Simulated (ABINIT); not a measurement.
Write the native input for ABINIT 10.8.3 (patched build) that does the following.

```
Task                        : relaxation of cell and atoms
Functional                  : PBE
Potentials or basis         : JTH PAW PBE v2.0
Cutoff                      : 626 eV
k mesh                      : 6 × 6 × 5
Occupations                 : fermi-dirac, width 0.05 eV
Spin                        : collinear spin, ferromagnetic start
Starting moments            : [3.0, 0.0, 0.0] μB
Cell freedom (optcell)      : 2
Cutoff smearing ecutsm (Ha) : 0.5
Optimiser (ionmov)          : 2
Force stop (Ha/bohr)        : 5e-05
Fine-grid cutoff            : 1224.51 eV
```

CrB2:

```
CELL_PARAMETERS angstrom
2.97000 0.00000 0.00000
-1.48500 2.57210 0.00000
0.00000 0.00000 3.07000
ATOMIC_POSITIONS crystal
Cr 0.00000 0.00000 0.00000
B 0.66667 0.33333 0.50000
B 0.33333 0.66667 0.50000
```

The input as run:

run.abi

```
# Pseudopotentials
pp_dirpath "./"
pseudos "Cr.GGA_PBE-JTH.xml, B.GGA_PBE-JTH.xml"

# Structure
acell 3*1.0
rprim
     5.6124865901     0.0000000000     0.0000000000
    -2.8062432951     4.8605559654     0.0000000000
     0.0000000000     0.0000000000     5.8014592026
ntypat 2
znucl 24 5
natom 3
typat 1 2 2
xred
     0.0000000000     0.0000000000     0.0000000000
     0.6666666667     0.3333333333     0.5000000000
     0.3333333333     0.6666666667     0.5000000000
chkprim 0
chksymtnons 0
tolsym 1.0e-6

# Plane-wave basis
ecut 23.0
pawecutdg 45.0
pawxcdev 0
pawovlp -1

# k points
kptopt 1
ngkpt 6 6 5
nshiftk 1
shiftk 0.0 0.0 0.0

# Exchange and correlation
ixc 11

# Bands and occupations
nband 15
occopt 3
tsmear 0.00183747

# Spin
nsppol 2
spinat
     0.0000000000     0.0000000000     3.0000000000
     0.0000000000     0.0000000000     0.0000000000
     0.0000000000     0.0000000000     0.0000000000

# SCF cycle
nstep 100
tolvrs 1.0e-9

# Output
iomode 3
prtwf 0
prtden 0
prteig 0
prtebands 0
prtvol 2

# Relaxation
ionmov 2
ntime 60
tolmxf 5.0e-5
optcell 2
dilatmx 1.08
ecutsm 0.5
```

Potentials or basis: JTH PAW PBE v2.0.

Launch:

```console
$ abinit run.abi > log 2>&1
```

Results of the run:

The relaxed volume is 7.69 Å³/atom, the relaxed cell is a = 2.963 Å, b = 2.963 Å, c = 3.035 Å, α = 90.00°, β = 90.00°, γ = 120.00° and the space group after relaxing (to 0.05 Å) is P6/mmm (No. 191). The energy gained by relaxing is 2.0 meV/atom and the ionic steps are 6. The pressure after relaxing is 0.0 GPa, the band gap on the k mesh is none (metal or under the smearing width) and the net moment is 1.30 μB per cell. The site moments are Cr +1.25; B -0.01 μB.

Caveat: the k mesh is coarse (spacing up to 0.41 Å⁻¹), so the values aren't converged; a cell with one magnetic atom can't hold antiferromagnetic order, which such compounds often take; the atomic spheres overlap.

Wall time 2.5 min on 1 thread of Arm Neoverse V2, on a shared host, peak memory 0.15 GiB.
